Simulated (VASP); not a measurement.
## TiNi: density of states with PBE+U

The system is TiNi.

```
CELL_PARAMETERS angstrom
2.98807 0.00000 0.00000
0.00000 2.98807 0.00000
0.00000 0.00000 2.98807
ATOMIC_POSITIONS crystal
Ni 0.00000 0.00000 0.00000
Ti 0.50000 0.50000 0.50000
```

The cell comes from a database or a generator and needn't be the stable form of this composition.

```json
{"Program": "VASP 6.6.1", "Task": "density of states", "Functional": "PBE", "Potentials or basis": "VASP PAW PBE potentials, release 64 (Ni, Ti_sv)", "Cutoff": "520 eV", "k mesh": "7 × 7 × 7", "Occupations": "fermi-dirac, width 0.05 eV", "Spin": "collinear spin, antiferromagnetic start", "Starting moments": "[1.0, -1.0] μB", "Hubbard terms": "Ni d U = 4 eV, Ti d U = 4 eV", "k mesh for the DOS": "11 × 11 × 11", "Occupations for the DOS": "tetrahedron", "Further INCAR settings": "ALGO = Normal; EDIFF = 1e-07; NBANDS = 22"}
```

| Quantity | Value |
| --- | --- |
| Net moment | 0.00 μB per cell |
| Valence electrons inside the program's atomic spheres | Ni 9.62; Ti 10.09 |

Levels at points of the mesh, in eV from the Fermi level:
Spin up:
```csv
k point,band 9,band 10,band 11,band 12,band 13,band 14
"(0.00, 0.00, 0.00)",-2.38,-2.38,0.53,0.53,2.57,2.57
```
Spin down:
```tsv
k point	band 7	band 8	band 9	band 10	band 11	band 12	band 13	band 14	band 15	band 16
(0.00, 0.00, 0.00)	-4.15	-2.38	-2.38	-2.38	0.53	0.53	2.57	2.57	2.57	8.61
```

States per cell in windows of 1 eV (zero at the Fermi level; states under -8 eV left out):
| from (eV) | up | down | Ni1_d_up | Ni1_d_down | Ti2_d_down | Ti2_d_up | Ni1_p_down | Ni1_p_up |
| --- | --- | --- | --- | --- | --- | --- | --- | --- |
| -8.0 | 0.04 | 0.04 | 0.00 | 0.00 | 0.00 | 0.00 | 0.00 | 0.00 |
| -7.0 | 0.10 | 0.10 | 0.00 | 0.00 | 0.00 | 0.00 | 0.00 | 0.00 |
| -6.0 | 0.19 | 0.19 | 0.01 | 0.01 | 0.01 | 0.01 | 0.01 | 0.01 |
| -5.0 | 0.61 | 0.61 | 0.21 | 0.21 | 0.07 | 0.07 | 0.02 | 0.02 |
| -4.0 | 2.07 | 2.07 | 1.42 | 1.42 | 0.20 | 0.20 | 0.04 | 0.04 |
| -3.0 | 2.63 | 2.63 | 2.10 | 2.10 | 0.18 | 0.18 | 0.05 | 0.05 |
| -2.0 | 0.47 | 0.47 | 0.23 | 0.23 | 0.08 | 0.08 | 0.04 | 0.04 |
| -1.0 | 0.98 | 0.98 | 0.36 | 0.36 | 0.31 | 0.31 | 0.07 | 0.07 |
| 0.0 | 1.39 | 1.39 | 0.26 | 0.26 | 0.79 | 0.78 | 0.07 | 0.07 |
| 1.0 | 1.13 | 1.13 | 0.11 | 0.11 | 0.83 | 0.83 | 0.03 | 0.03 |
| 2.0 | 1.29 | 1.30 | 0.15 | 0.15 | 1.00 | 1.00 | 0.01 | 0.01 |
| 3.0 | 0.24 | 0.24 | 0.02 | 0.02 | 0.17 | 0.17 | 0.01 | 0.01 |
| 4.0 | 0.52 | 0.52 | 0.03 | 0.03 | 0.33 | 0.33 | 0.04 | 0.04 |
| 5.0 | 0.28 | 0.28 | 0.02 | 0.02 | 0.12 | 0.12 | 0.04 | 0.04 |
| 6.0 | 0.15 | 0.15 | 0.01 | 0.01 | 0.05 | 0.05 | 0.03 | 0.03 |
| 7.0 | 0.17 | 0.17 | 0.01 | 0.01 | 0.04 | 0.04 | 0.01 | 0.01 |

Eigenvalues of the final occupation matrices:
| site | spin | trace | eigenvalues |
| --- | --- | --- | --- |
| site 1 d | 1 | 4.29 | 0.86 0.86 0.86 0.86 0.86 |
| site 1 d | 2 | 4.29 | 0.86 0.86 0.86 0.86 0.86 |
| site 2 d | 1 | 0.84 | 0.12 0.12 0.20 0.20 0.20 |
| site 2 d | 2 | 0.84 | 0.12 0.12 0.20 0.20 0.20 |

Wall time 46 s on 1 thread of Intel(R) Xeon(R) Platinum 8375C CPU @ 2.90GHz (Ice Lake), with other jobs on the host, peak memory 0.18 GiB.

Caveat: the U is typed as a test and isn't derived for this compound. The state reached can hang on the start; a lower one may exist.
